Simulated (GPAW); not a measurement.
Input of a GPAW 26.7.0 run:

File run.py:

```python
from ase import Atoms
from ase.calculators.mixing import SumCalculator
from ase.filters import FrechetCellFilter
from ase.io import write
from ase.optimize import BFGS
from ase.units import GPa
from dftd3.ase import DFTD3
from gpaw import GPAW, PW

atoms = Atoms(['Sn', 'Se'],
              cell=[[0.0, 3.01, 3.01],
                    [3.01, 0.0, 3.01],
                    [3.01, 3.01, 0.0]],
              scaled_positions=[[0.0, 0.0, 0.0],
                                [0.5, 0.5, 0.5]],
              pbc=True)

calc = GPAW(mode=PW(600),
            xc='revPBE',
            kpts={'size': (8, 8, 8), 'gamma': True},
            occupations={'name': 'fermi-dirac', 'width': 0.05},
            nbands=19,
            convergence={'density': 1e-05, 'forces': 0.0001},
            maxiter=150,
            txt='gpaw.txt')
atoms.calc = SumCalculator([calc, DFTD3(method='revpbe', damping='d3bj')])
opt = BFGS(FrechetCellFilter(atoms, scalar_pressure=-2 * GPa), trajectory='relax.traj', logfile='-')
done = opt.run(fmax=0.02, steps=60)
calc.write('gs.gpw')
write('result.traj', atoms)
print('Converged:', done)
print('Cell:', atoms.cell.cellpar().round(4))
print('Volume:', round(atoms.get_volume(), 4))
print(atoms.get_scaled_positions().round(5))
```

Potentials or basis: the program's PAW data sets (release 1.2.1) made for this functional, pw.

Command:

```bash
$ OMP_NUM_THREADS=1 python run.py
```

What does it give for the relaxed cell?

a = 4.256 Å, b = 4.256 Å, c = 4.256 Å, α = 60.00°, β = 60.00°, γ = 60.00°.

What does it give for the dispersion energy per atom?

-0.670 eV.

What does it give for the space group after relaxing (to 0.05 Å)?

Fm-3m (No. 225).

What does it give for the band gap on the k mesh?

0.57 eV, direct.

Final structure:
```
Sn Se
1.0
     0.00000    3.00951    3.00951
     3.00951    0.00000    3.00951
     3.00951    3.00951    0.00000
Sn Se
1 1
Direct
  0.00000 0.00000 0.00000
  0.50000 0.50000 0.50000
```

Caveat: the real-space grid changes only in steps as the cell moves; spin-orbit coupling is left out, which moves the levels of the heavy elements. A k mesh can miss the band edges.

Time and hardware: the revPBE+D3(BJ) cell relaxation behind this (2 atoms in its input) took 29 s of wall time on one thread of Arm Neoverse V1. The host was shared with other jobs, which can slow a run.
